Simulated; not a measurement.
KMnF3:

```xyz
5
Lattice="4.1893 0.0000 0.0000 0.0000 4.1893 0.0000 0.0000 0.0000 4.1893" Properties=species:S:1:pos:R:3 pbc="T T T"
Mn    0.0000    0.0000    0.0000
K     2.0947    2.0947    2.0947
F     0.0000    0.0000    2.0947
F     0.0000    2.0947    0.0000
F     2.0947    0.0000    0.0000
```

Alike in all runs: program unnamed; functional PBE; potentials or basis built-in PAW; cutoff 420 eV (not typed: the program's choice for these potentials); k mesh 6 × 6 × 6; occupations fermi-dirac, width 0.05 eV.

Starts and where they ended:

| start | free energy over the lowest (meV/atom) | net moment (μB) | site or absolute moments (μB) | gap |
| --- | --- | --- | --- | --- |
| collinear spin, ferromagnetic start of up to 4 μB | 0.0 | 5.00 | Mn +4.16; K +0.00; F +0.08 | 1.24 eV |
| collinear spin, random start of up to 4.43 μB | 0.0 | 5.00 | Mn +4.16; K +0.00; F +0.08 | 1.24 eV |
| no spin polarisation | 561.1 | - | - | none (metal or under the smearing width) |

Allowing spin polarisation gains 561 meV/atom. A still lower state may exist.

Caveats: a cell with one magnetic atom can't hold antiferromagnetic order, which such compounds often take (some runs); an odd number of electrons without spin polarisation forces a metal (some runs); a magnetic or distorted state may lie lower (some runs); semilocal functionals often make such compounds metallic where correlation or magnetic order opens a gap, which also shifts bond lengths (some runs).

Run times: 3 timed runs behind this (PBE single point; inputs of 5 atoms) took 1.3 to 3.7 s of wall time each, on 2 threads of AMD EPYC 7R43 (Zen 3). Launch command: `dft run input.yaml --threads 2 --pin off --max-ram 5632MiB --backend cpu --events-out ev --progress --plain --runs-dir out`. The hosts were shared, and the program was a development build.
